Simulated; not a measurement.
## Notes on SrGaSiH

```
CELL_PARAMETERS angstrom
4.22937 0.00000 0.00000
-2.11468 3.66274 0.00000
0.00000 0.00000 5.05179
ATOMIC_POSITIONS crystal
Sr 0.00000 0.00000 0.00000
Ga 0.66670 0.33330 0.54940
H 0.66670 0.33330 0.90310
Si 0.33330 0.66670 0.44440
```

The numbers come from plane-wave PAW DFT: r2SCAN, no spin polarisation, 500 eV, 7×7×5 Γ-centred k points, fermi-dirac occupations (width 0.1 eV). Nothing was relaxed.

(1) Is there a gap, and of what kind?

(2) What do density and ELF say about some of the short contacts?

(3) What is the formation energy?

(4) Which element gives electrons and which takes them?

(5) Which atom feels the largest force, and which way?

Origin: a database entry at a rescaled volume. Caveats: the mesh misses a band edge that the path finds.

## Answers

(1) The gap is 0.71 eV, indirect (the least direct gap found is 1.33 eV).

(2) Ga–H at 1.79 Å: least valence density 0.49 e/Å³ and ELF 0.43 there. Sr–H at 2.49 Å: least valence density 0.14 e/Å³ and ELF 0.08 there, a closed-shell (ionic or weak) contact. These are pseudo-fields; inside the PAW spheres they differ from the all-electron ones.

(3) -0.50 eV an atom against the elements' usual phases (free molecules for gases, crystals otherwise, with no correction for O₂ or N₂), so it is bound against them; other compounds may still compete. Relaxing would lower it.

(4) Bader charges in e: Sr +1.44, Ga +0.15, Si -0.98, H -0.62. In the mean Sr gives up most and Si takes most.

(5) The largest is on H3: 0.19 eV/Å, components (0.00, 0.00, -0.19). It makes 0° with the line to a nearest neighbour, Ga2 at 1.79 Å, pointing towards it.

Run time: the run behind this (4 atoms in its input) took 46 s (wall time) on one thread (processor not recorded). The program was a development build.
